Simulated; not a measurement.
The system is TeRh.

```
CELL_PARAMETERS angstrom
3.99000 0.00000 0.00000
-1.99500 3.45544 0.00000
0.00000 0.00000 5.66000
ATOMIC_POSITIONS crystal
Te 0.66667 0.33333 0.75000
Te 0.33333 0.66667 0.25000
Rh 0.00000 0.00000 0.50000
Rh 0.00000 0.00000 0.00000
```

Base run:

| Quantity | Value |
| --- | --- |
| Program | unnamed code |
| Functional | LDA |
| Potentials or basis | built-in PAW |
| Cutoff | 420 eV (not typed: the program's choice for these potentials) |
| k mesh | 8 × 8 × 5 |
| Occupations | gaussian, width 0.1 eV |
| Spin | no spin polarisation |

Its results: band gap on the k mesh none (metal or under the smearing width); pressure -3.1 GPa.

**Question.** The run is repeated on the same cell with these changes: functional from LDA to PBE; occupations from gaussian, width 0.1 eV to gaussian, width 0.02 eV. What comes out?

**Answer.** Band gap on the k mesh none (metal or under the smearing width); pressure 5.8 GPa.

Caveats: the PAW data sets come from PBE, with cores solved anew for the run's functional, which leaves a small shift of forces and pressure (some runs).

Wall-clock times with 4 atoms in the input: PBE single point, 2 s; LDA single point, 3 s. They ran on 2 threads of Intel Xeon at 2.7 GHz. The times give a sense of scale, and aren't a controlled comparison. The hosts were shared with other jobs. The program was a development build.
